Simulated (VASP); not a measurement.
Runs of VASP 6.6.1 on FeNi (Tetrataenite). It takes space group P4/mmm (No. 123, tetragonal). Conventional cell: a = 2.533 Å, b = 2.533 Å, c = 3.582 Å, α = 90.00°, β = 90.00°, γ = 90.00°. Ni (site symmetry 4/mmm) is surrounded by 8 Fe at 2.53 Å and 4 Ni at 2.53 Å. Around Fe (site symmetry 4/mmm) lie 8 Ni at 2.53 Å and 4 Fe at 2.53 Å. 

```tsv
task	level	smearing	pressure (GPa)	moment (μB)
single point	PBE	gaussian 0.012 eV	(a)	3.29
band structure	r2SCAN	fermi-dirac 0.05 eV	-5.8	3.51
band structure	rSCAN	fermi-dirac 0.05 eV	(b)	3.51
band structure	TPSS	fermi-dirac 0.05 eV	-8.5	3.35
band structure	SCAN	fermi-dirac 0.05 eV	-8.9	3.51
```

Alike in all rows: potentials or basis VASP PAW PBE potentials, release 64 (Ni, Fe); spin collinear, ferromagnetic start; cell as given; k mesh 10 × 10 × 8; cutoff (eV) 520.

Question: Fill in the values left out.

Answer: (a) -2.8; (b) -6.4.

Caveats: the PAW data sets were made with another functional, which shifts forces and pressure a little (some runs).

Wall-clock times with 2 atoms in the input: PBE single point, 40 s; TPSS band structure, 3.9 min; rSCAN band structure, 4.7 min; r2SCAN band structure, 5 min; SCAN band structure, 6.1 min. They ran on one MPI rank of AMD EPYC 9R45 (Zen 5). This isn't a like-for-like benchmark. The hosts were shared with other jobs.
